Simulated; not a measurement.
# AlCr2B2: from the listed structure to its properties, part 3 of 4

The task, for AlCr2B2: find the equilibrium cell, compute bands, density of states and charges and compare with the cell as listed.

DFT PBE, scalar-relativistic, plane waves, PAW. The steps go on from the part before.

## (4) Variant: n_extra_bands 8

The input, input.yaml:

```yaml
crystal:
  lattice:
    - [1.4611460723, -5.5244708158, 0.0]
    - [1.4611460723, 5.5244708158, 0.0]
    - [0.0, 0.0, 2.93248761]
  atoms:
    - { symbol: Al, position: [0.0, 0.0, 0.0] }
    - { symbol: Cr, position: [0.6481167343, 0.3518832657, 0.5] }
    - { symbol: Cr, position: [0.3518832657, 0.6481167343, 0.5] }
    - { symbol: B, position: [0.7942536009, 0.2057463991, 0.0] }
    - { symbol: B, position: [0.2057463991, 0.7942536009, 0.0] }
basis:
  ecutwfc: 420
kpoints:
  mp_grid: { grid: [12, 12, 12] }
hamiltonian:
  xc: pbe
scf:
  occupations: { method: gaussian, width: 0.1 }
  n_extra_bands: 8
output:
  forces: true
  eigenvalues: true
  stress: true
```

Launch:

```bash
$ dft run input.yaml --threads 1 --pin off --max-ram 2560MiB --backend cpu --events-out ev --progress --plain --runs-dir out
```

What it wrote, cut to the lines that bear on the results:

```text
Warning: RAYON_NUM_THREADS=1 ignored (pool sized by the plan → 1); use --threads N
scf.n_extra_bands = 8 over 19 filled bands (N_el = 37.0): the run solves 27 bands
[...]
Pseudopotentials: kind: paw
Pseudopotential: Al, paw, valence charge 3, recommended cutoff 420 eV (normal), Al.paw
Pseudopotential: Cr, paw, valence charge 14, recommended cutoff 420 eV (normal), Cr.paw
Pseudopotential: B, paw, valence charge 3, recommended cutoff 420 eV (normal), B.paw
[...]
  atom   2  Cr     0.00000000     0.00004385     0.00000000
  atom   3  Cr     0.00000000    -0.00004385     0.00000000
  atom   4  B      0.00000000     0.00014979     0.00000000
  atom   5  B      0.00000000    -0.00014979     0.00000000
[...]
--- Stress (GPa, compression-positive) ---
        0.013960       0.000000       0.000000
        0.000000       0.015819       0.000000
        0.000000       0.000000       0.021949
  P = ⅓ Tr σ = 0.0172 GPa (0.172 kbar)
--- Band table (eV; the first three rows and the last of 301) ---
[... band rows left out ...]
[...]
```

Run time: 11 s. Hardware: 1 thread of Intel Xeon 6975P-C (Granite Rapids), shared host; peak memory 0.67 GiB.

```csv
run,ending,energy change,pressure (GPa),gap (eV),force (eV/Å),cycles,time
step 3,converged,0,0.0,0.00,0.00,-,80 s
variant,converged,0.0 meV/atom,0.0,0.00,0.00,6,11 s
```

With the changed band count the energy agrees within 0.5 meV/atom.

## (5) Static run: bands, density of states and charges

The input, input.yaml:

```yaml
crystal:
  lattice:
    - [1.4611460723, -5.5244708158, 0.0]
    - [1.4611460723, 5.5244708158, 0.0]
    - [0.0, 0.0, 2.93248761]
  atoms:
    - { symbol: Al, position: [0.0, 0.0, 0.0] }
    - { symbol: Cr, position: [0.6481167343, 0.3518832657, 0.5] }
    - { symbol: Cr, position: [0.3518832657, 0.6481167343, 0.5] }
    - { symbol: B, position: [0.7942536009, 0.2057463991, 0.0] }
    - { symbol: B, position: [0.2057463991, 0.7942536009, 0.0] }
basis:
  ecutwfc: 420
kpoints:
  mp_grid: { grid: [12, 12, 12] }
  band_path:
    path:
      - [[0.0, 0.0, 0.0], [-0.5, 0.5, 0.0], [-0.26748823, 0.73251177, 0.0]]
      - [[0.26748823, 0.26748823, 0.0], [0.0, 0.0, 0.0], [0.0, 0.0, 0.5], [0.26748823, 0.26748823, 0.5]]
      - [[-0.26748823, 0.73251177, 0.5], [-0.5, 0.5, 0.5], [-0.5, 0.5, 0.0]]
      - [[0.0, 0.0, 0.0], [0.0, 0.5, 0.0], [0.0, 0.5, 0.5], [0.0, 0.0, 0.5], [-0.5, 0.5, 0.5]]
    npoints: 14
hamiltonian:
  xc: pbe
scf:
  occupations: { method: gaussian, width: 0.1 }
  n_extra_bands: 12
output:
  forces: true
  stress: true
  eigenvalues: true
  populations: true
  dos: { projected: true, de: 0.02, nscf_kmesh: { grid: [18, 18, 18] } }
  bader: true
```

Launch:

```bash
$ dft run input.yaml --threads 1 --pin off --max-ram 2560MiB --backend cpu --events-out ev --progress --plain --runs-dir out
```

What it wrote:

```text
Warning: RAYON_NUM_THREADS=1 ignored (pool sized by the plan → 1); use --threads N
scf.n_extra_bands = 12 over 19 filled bands (N_el = 37.0): the run solves 31 bands
Engine: dft, x86_64-unknown-linux-gnu
Pseudopotentials: kind: paw
Pseudopotential: Al, paw, valence charge 3, recommended cutoff 420 eV (normal), Al.paw
Pseudopotential: Cr, paw, valence charge 14, recommended cutoff 420 eV (normal), Cr.paw
Pseudopotential: B, paw, valence charge 3, recommended cutoff 420 eV (normal), B.paw
Functional definition: PBE
  parameter kappa = 0.804
  parameter beta = 0.06672455060314922
  exchange = pbe_x(kappa = kappa, mu = beta*pi^2/3)
  correlation = pbe_c(beta = beta)
Crystal: 5 atoms, lattice volume = 47.342 Å³
Basis set: ecut = 420 eV, 911 PW (Γ), exchange–correlation on 80×80×40 points (8 copies of the dense FFT grid, shifted against one another)
Bands: 31, of which v1, the nominal top of the filled ones, is band 19 counted from 1 (18 counted from 0)
Symmetry: 8 space group operations
Space group: Cmmm (ITA 65), of the structure as read, at distance tolerance 3.6e-5 Å
k-points: 301 of 1728
Non-local potential: Al, projectors of the file, l = 0: 2, l = 1: 2, l = 2: 1
Non-local potential: Cr, projectors of the file, l = 0: 3, l = 1: 2, l = 2: 3, l = 3: 1
Non-local potential: B, projectors of the file, l = 0: 2, l = 1: 2, l = 2: 1
PAW form: soft (Blöchl's): semilocal exchange-correlation on the pseudo side does not see the compensation charge
PAW one-centre angular grid: Al, 110 points (default); XC on 64 Gauss nodes
PAW one-centre angular grid: Cr, 590 points (default); XC on 64 Gauss nodes
PAW one-centre angular grid: B, 110 points (default); XC on 64 Gauss nodes
Initial density: superposition of atomic densities (neutral atoms: chi_scale 0, normalization atom), corrected by the library's trained network
Initial wavefunctions: pseudopotential atomic-orbital guess
Functional: x = pbe(κ = 0.804, μ = 0.2195149727645171), c = pbe(β = 0.06672455060314922)
SCF iter   1: F=—  HF=-7607.165860 eV  |F-HF|=—  |Δ(HF+E_count)|=         —  Δρ=7.29e-3  dr2=1.12e-2  ethr=1.77e-3  ⟨swp⟩=5.0  Hψ=35893  notcnv=0  defer=352
preconditioner: auto → Kerker (q_TF=auto, 2.618 Å⁻¹)  [metal: Δε(μ)=0.004 eV  Ē_g=9.605 eV  σ=0.100 eV  W_gap=0.02  n_scr=14 (ndim 8)  ℏωp=24.7 eV  f_vac=0.000  D(μ)=2.36/eV (n_scr^D=18)]
SCF iter   2: F=—  HF=-7607.163266 eV  |F-HF|=—  |Δ(HF+E_count)|=   2.59e-3  Δρ=3.65e-3  dr2=3.12e-3  ethr=3.03e-5  ⟨swp⟩=1.5  Hψ=12256  notcnv=0  defer=439
SCF iter   3: F=—  HF=-7607.162765 eV  |F-HF|=—  |Δ(HF+E_count)|=   5.01e-4  Δρ=7.17e-4  dr2=2.19e-4  ethr=8.44e-6  ⟨swp⟩=2.2  Hψ=10796  notcnv=0  defer=439
SCF iter   4: F=—  HF=-7607.162737 eV  |F-HF|=—  |Δ(HF+E_count)|=   2.78e-5  Δρ=1.52e-4  dr2=1.49e-5  ethr=5.91e-7  ⟨swp⟩=2.4  Hψ=10743  notcnv=0  defer=439
SCF iter   5: F=—  HF=-7607.162831 eV  |F-HF|=—  |Δ(HF+E_count)|=   9.44e-5  Δρ=3.44e-5  dr2=4.12e-7  ethr=4.03e-8  ⟨swp⟩=2.4  Hψ=10681  notcnv=0  defer=439
SCF iter   6: F=-7607.162831 eV  HF=-7607.162831 eV  |F-HF|=6.22e-8  |Δ(HF+E_count)|=   1.00e-7  Δρ=9.75e-6  dr2=6.92e-8  ethr=2.70e-10  ⟨swp⟩=8.3  Hψ=43109  notcnv=0
SCF 1 converged in 6 iterations: F = -7607.162831 eV  dr2 = 6.92e-8
NSCF: frozen V_eff on 158 k-points
NSCF: frozen V_eff on 910 k-points
SCF converged after 6 iterations
Free energy (F): -7607.162831 eV
Harris-Foulkes:  -7607.162831 eV  (|F-HF|=6.22e-8)
Internal energy: -7607.150308 eV  (E = F + TS)
E sigma→0 (E₀):  -7607.156570 eV
Entropy (-TS):   -0.012523 eV (-2.505 meV/atom)
Fermi energy:    15.338735 eV
--- Per-component energies (eV) ---
  E_band       = -319.403641
  E_kinetic    = 817.771658
  E_local      = -3456.531299  (includes V_loc(G=0)·N_el)
  E_nonlocal   = 189.753406
  E_hartree    = 1543.830406
  E_xc         = -388.440824
  E_vxc        = -468.470258  (∫ρ·V_xc dr)
  E_paw        = -3015.668075  (= ΣΔE_a)
  E_vpaw       = -489.577249  (= ΣTr[D̂ρ^β])
  E_aug_tail   = 0.000687  (compensation charges beyond the density's cutoff)
  E_ewald      = -3297.866267
  E_smearing   = -0.012523  (= −TS)
  E_closure    = -0.000000  (closes the sum)
  Σ components = -7607.162831   (vs F -7607.162831, Δ=0.00e0)
--- Forces (eV/Å), atoms counted from 1 ---
  atom   1  Al     0.00000000     0.00000000     0.00000000
  atom   2  Cr     0.00000000     0.00007264     0.00000000
  atom   3  Cr     0.00000000    -0.00007264     0.00000000
  atom   4  B      0.00000000     0.00013792     0.00000000
  atom   5  B      0.00000000    -0.00013792     0.00000000
  max |Σ_I F_I| component: 9.86e-32 eV/Å
--- Stress (GPa, compression-positive) ---
        0.014121       0.000000       0.000000
        0.000000       0.015934       0.000000
        0.000000       0.000000       0.022007
  P = ⅓ Tr σ = 0.0174 GPa (0.174 kbar)
--- Band table (eV; the first three rows and the last of 301) ---
  k-point 0: bands = ["-56.1197", "-56.0821", "-27.5887", "-27.5044", "-27.4640", "-27.4458", "-27.3758", "-27.3469", "2.3268", "7.1488", "7.6841", "12.0976", "12.3455", "12.7631", "12.8098", "13.0449", "15.6151", "15.9459", "15.9479", "15.9736", "16.3194", "16.7243", "17.6231", "20.3325", "21.2643", "21.5142", "22.4240", "23.5970", "24.3255", "25.4801", "26.3329"]
  k-point 1: bands = ["-56.1188", "-56.0813", "-27.5874", "-27.5146", "-27.4735", "-27.4447", "-27.3749", "-27.3461", "2.4290", "7.2671", "7.7067", "12.0046", "12.0470", "12.7791", "12.9235", "13.2057", "15.3731", "15.7463", "15.7812", "15.9923", "16.4057", "17.0915", "17.4013", "20.2651", "20.9339", "21.7879", "22.6987", "23.0534", "24.3288", "25.8114", "26.8329"]
  k-point 2: bands = ["-56.1165", "-56.0790", "-27.5840", "-27.5422", "-27.4993", "-27.4416", "-27.3724", "-27.3437", "2.7253", "7.6131", "7.7673", "11.3838", "11.8985", "12.7892", "12.9814", "13.5523", "15.0589", "15.3729", "15.3842", "16.0416", "16.4882", "16.9413", "17.7567", "20.0584", "20.2874", "22.0451", "22.5020", "23.2636", "24.3168", "26.4006", "27.4552"]
  k-point 300: bands = ["-56.1057", "-56.0710", "-27.6535", "-27.6070", "-27.5492", "-27.4306", "-27.3606", "-27.3537", "4.4891", "8.2879", "8.3436", "10.3164", "11.2059", "11.8614", "12.4864", "13.3246", "14.2901", "14.6803", "14.9300", "16.4094", "16.6222", "17.0604", "18.8551", "19.1548", "19.2553", "21.1353", "22.7306", "23.7899", "26.4458", "26.5675", "26.9780"]
--- Löwdin populations: 5 sites ---
  site symbol       q [e]
     0     Al      2.7506
     1     Cr     13.5984
     2     Cr     13.5984
     3      B      3.4389
     4      B      3.4389
  spilling = 0.004726 (of n_electrons = 37.000000)
--- Bader charges: 5 sites ---
  site symbol  charge [e]  shift [e]
     0     Al      1.4761     0.0000
     1     Cr      0.3456     0.0018
     2     Cr      0.3456     0.0018
     3      B     -1.0837     0.0018
     4      B     -1.0837     0.0018
  estimated error of the sums over rays = 1.1e-3 e
```

Run time: 87 s. Hardware: 1 thread of Intel Xeon 6975P-C (Granite Rapids), shared host; peak memory 1.1 GiB.

Per atom:

```csv
atom,Löwdin electrons,Bader charge (e),Bader volume (Å³)
Al1,2.75,+1.48,7.6
Cr2,13.60,+0.35,10.9
Cr3,13.60,+0.35,10.9
B4,3.44,-1.08,9.0
B5,3.44,-1.08,9.0
```

The Löwdin counts miss 0.17 of the 37 electrons, which the atomic orbitals do not span, so they are no charges.

bands.tsv at the labelled points (eV, zero at the Fermi level; the bands nearest the Fermi level):

```tsv
point	band 16	band 17	band 18	band 19	band 20	band 21	band 22	band 23
Γ	-2.29	0.28	0.61	0.61	0.64	0.98	1.39	2.28
Y	-2.31	0.12	0.24	0.67	0.83	1.11	1.12	3.15
C0	-2.55	-2.35	0.19	0.32	1.15	1.50	1.62	1.78
Σ0	-2.55	-2.35	0.19	0.32	1.15	1.50	1.62	1.78
Γ	-2.29	0.28	0.61	0.61	0.64	0.98	1.39	2.28
Z	-1.13	-0.84	-0.59	-0.42	0.91	1.25	1.31	3.48
A0	-2.82	-0.16	-0.16	-0.02	1.41	1.48	1.48	3.38
E0	-2.82	-0.16	-0.16	-0.02	1.41	1.48	1.48	3.38
T	-2.01	-1.05	-0.66	-0.41	1.07	1.28	1.72	3.52
Y	-2.31	0.12	0.24	0.67	0.83	1.11	1.12	3.15
Γ	-2.29	0.28	0.61	0.61	0.64	0.98	1.39	2.28
S	-2.62	-2.20	0.15	0.36	1.04	1.51	1.62	1.81
R	-2.81	-0.26	-0.16	0.10	1.42	1.48	1.61	3.29
Z	-1.13	-0.84	-0.59	-0.42	0.91	1.25	1.31	3.48
T	-2.01	-1.05	-0.66	-0.41	1.07	1.28	1.72	3.52
```

Counts of states by energy window (eV from the Fermi level), total and by projection:

```
from  to  total  Al 3p  Cr 3d  B 2p
  -8  -7   1.09   0.12   0.25  0.36
  -7  -6   1.26   0.13   0.30  0.53
  -6  -5   1.40   0.12   0.38  0.67
  -5  -4   2.16   0.22   0.76  0.99
  -4  -3   2.76   0.36   1.32  0.92
  -3  -2   3.50   0.63   2.22  0.52
  -2  -1   1.67   0.10   1.36  0.17
  -1   0   4.19   0.11   3.72  0.21
   0   1   2.04   0.08   1.83  0.10
   1   2   4.22   0.23   3.48  0.38
   2   3   1.68   0.12   1.07  0.38
   3   4   2.30   0.15   0.99  0.59
   4   5   2.22   0.27   0.66  0.41
   5   6   2.07   0.34   0.44  0.49
```

A further 19 or so states lie below the table's range.

(Continued in part 4 of 4.)
